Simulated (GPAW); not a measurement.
Nb:

```xyz
1
Lattice="-1.6640 1.6640 1.6640 1.6640 -1.6640 1.6640 1.6640 1.6640 -1.6640" Properties=species:S:1:pos:R:3 pbc="T T T"
Nb    0.0000    0.0000    0.0000
```

* Program: GPAW 26.7.0
* Task: relaxation of cell and atoms
* Functional: RPBE
* Dispersion: D3(BJ)
* Potentials or basis: the program's PAW data sets (release 1.2.1) made for this functional
* Cutoff: 600 eV
* Basis: pw
* k mesh: 11 × 11 × 11
* Occupations: fermi-dirac, width 0.05 eV
* Spin: no spin polarisation

At the start: pressure -44.8 GPa; volume 18.43 Å³/atom.

How do energy, volume and symmetry change on relaxing?

Over 37 steps the energy falls by 716.9 meV/atom and the volume is 14.14 Å³/atom (-23.3 %); space group Im-3m (No. 229, to 0.05 Å).

Step by step:
```
step  energy change (eV)  largest force (eV/Å)  pressure (GPa)  volume (Å³)
   1              0.0000                0.0000          -44.84        18.43
   2             -0.5819                0.0000          -23.50        15.79
   3             -0.5569                0.0000           37.84        12.62
   4             -0.6161                0.0000           28.92        12.90
   5             -0.6861                0.0000           14.86        13.42
   6             -0.7169                0.0000            0.62        14.10
   7             -0.6906                0.0000          -11.46        14.82
   8             -0.6928                0.0000          -11.02        14.79
   9             -0.6967                0.0000          -10.16        14.73
  10             -0.7018                0.0000           -8.87        14.65
  11             -0.7072                0.0000           -7.19        14.54
  12             -0.7121                0.0000           -5.15        14.42
  13             -0.7154                0.0000           -2.83        14.29
  14             -0.7169                0.0000           -0.30        14.15
  15             -0.7160                0.0000            2.58        14.00
  16             -0.7160                0.0000            2.54        14.00
  17             -0.7160                0.0000            2.47        14.00
  18             -0.7161                0.0000            2.37        14.01
  19             -0.7162                0.0000            2.24        14.02
  20             -0.7163                0.0000            2.07        14.03
  21             -0.7164                0.0000            1.88        14.04
  22             -0.7166                0.0000            1.67        14.05
  23             -0.7167                0.0000            1.40        14.06
  24             -0.7168                0.0000            1.09        14.08
  25             -0.7169                0.0000            0.71        14.10
  26             -0.7169                0.0000            0.28        14.12
  27             -0.7169                0.0000           -0.19        14.14
  28             -0.7169                0.0000           -0.19        14.14
  29             -0.7169                0.0000           -0.19        14.14
  30             -0.7169                0.0000           -0.18        14.14
  31             -0.7169                0.0000           -0.18        14.14
  32             -0.7169                0.0000           -0.17        14.14
  33             -0.7169                0.0000           -0.16        14.14
  34             -0.7169                0.0000           -0.15        14.14
  35             -0.7169                0.0000           -0.14        14.14
  36             -0.7169                0.0000           -0.12        14.14
  37             -0.7169                0.0000           -0.10        14.14
```

Final structure:
```cif
data_structure
_symmetry_space_group_name_H-M 'P 1'
_symmetry_Int_Tables_number 1
_cell_length_a 2.6385
_cell_length_b 2.6385
_cell_length_c 2.6385
_cell_angle_alpha 109.471
_cell_angle_beta 109.471
_cell_angle_gamma 109.471
_cell_volume 14.14
loop_
_atom_site_label
_atom_site_type_symbol
_atom_site_fract_x
_atom_site_fract_y
_atom_site_fract_z
_atom_site_occupancy
Nb1 Nb 0.00000 0.00000 0.00000 1
```

Caveat: the real-space grid changes only in steps as the cell moves; the volume moved by over 15 % at a fixed basis, so the end points are rough; the volume moved by -23 % from the deposited cell, more than functionals usually miss; pairwise dispersion overbinds metals, which lowers pressure and volume.

Run time: the RPBE+D3(BJ) cell relaxation behind this took 3.2 min on one thread of Arm Neoverse V1. The host was shared, so the time is rough.
